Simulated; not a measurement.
Runs of the program on TlBiS2. Symmetry: R-3m, No. 166, trigonal system. Conventional cell: a = 4.104 Å, b = 4.104 Å, c = 21.872 Å, α = 90.00°, β = 90.00°, γ = 120.00°. Bi (site symmetry -3m) is surrounded by 6 S at 2.83 Å. Around Tl (site symmetry -3m) lie 6 S at 3.16 Å. S (site symmetry 3m) is surrounded by 3 Bi at 2.83 Å and 3 Tl at 3.16 Å.

```csv
share of exact exchange,gap on the mesh (eV),pressure (GPa),largest force (eV/Å)
0.5,1.29,-0.2,0.26
0.3,0.87,0.7,0.10
0.4,(a),0.2,(b)
0.25,0.78,0.9,0.06
```

Alike in all rows: task single point; level HSE06 form with a typed share of exact exchange; potentials or basis built-in PAW; no spin polarisation; cell as given; k mesh 4 × 4 × 4; cutoff (eV) 420; smearing fermi-dirac 0.05 eV; the mesh is coarse, so values aren't converged.

Question: Estimate the missing entries.

Answer: (a) 1.07; (b) 0.18.

Caveats: all runs use coarse meshes; spin-orbit coupling is left out, which as a rule narrows the gap of such compounds by several tenths of an eV; the PAW data sets come from PBE, with cores solved anew for the run's functional, which leaves a small shift of forces and pressure; the thresholds are loose for stress.

A k mesh can miss the band edges, and the runs leave out spin-orbit coupling on Bi, Tl.

Cost: 4 timed runs behind this (inputs of 4 atoms) needed 35 to 41 s of wall time each, on 2 threads of Arm Neoverse V2. Launch command: `dft run input.yaml --threads 2 --pin off --max-ram 5632MiB --backend cpu --events-out ev --progress --plain --runs-dir out`. The hosts were shared with other jobs. The program was a development build.
